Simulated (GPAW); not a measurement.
LiHg:

```
Hg Li
1.0
     3.28700    0.00000    0.00000
     0.00000    3.28700    0.00000
     0.00000    0.00000    3.28700
Hg Li
1 1
Direct
  0.50000 0.50000 0.50000
  0.00000 0.00000 0.00000
```

- Program: GPAW 26.7.0
- Task: relaxation of cell and atoms
- Functional: LDA
- Potentials or basis: the program's PAW data sets (release 1.2.1) made for this functional
- Cutoff: 800 eV
- Basis: pw
- k mesh: 8 × 8 × 8
- Occupations: fermi-dirac, width 0.05 eV
- Spin: no spin polarisation

At the start: pressure -2.5 GPa; volume 17.76 Å³/atom.

Problem. How do energy, volume and symmetry change on relaxing?

Solution. Over 4 steps the energy falls by 9.3 meV/atom and the volume is 16.69 Å³/atom (-6.0 %); space group Pm-3m (No. 221, to 0.05 Å).

The path:
| step | energy change (eV) | largest force (eV/Å) | pressure (GPa) | volume (Å³) |
| --- | --- | --- | --- | --- |
| 1 | 0.0000 | 0.0000 | -2.48 | 35.51 |
| 2 | -0.0031 | 0.0000 | -2.31 | 35.31 |
| 3 | -0.0172 | 0.0000 | 0.81 | 32.78 |
| 4 | -0.0186 | 0.0000 | -0.10 | 33.38 |

Final structure:
```cif
data_structure
_symmetry_space_group_name_H-M 'P 1'
_symmetry_Int_Tables_number 1
_cell_length_a 3.2198
_cell_length_b 3.2198
_cell_length_c 3.2198
_cell_angle_alpha 90.000
_cell_angle_beta 90.000
_cell_angle_gamma 90.000
_cell_volume 33.38
loop_
_atom_site_label
_atom_site_type_symbol
_atom_site_fract_x
_atom_site_fract_y
_atom_site_fract_z
_atom_site_occupancy
Hg1 Hg 0.50000 0.50000 0.50000 1
Li1 Li 0.00000 0.00000 0.00000 1
```

Caveat: the real-space grid changes only in steps as the cell moves.

Run time: the LDA cell relaxation behind this (2 atoms in its input) needed 64 s of wall time on one thread of Arm Neoverse V1. The host was shared, so the time is rough.
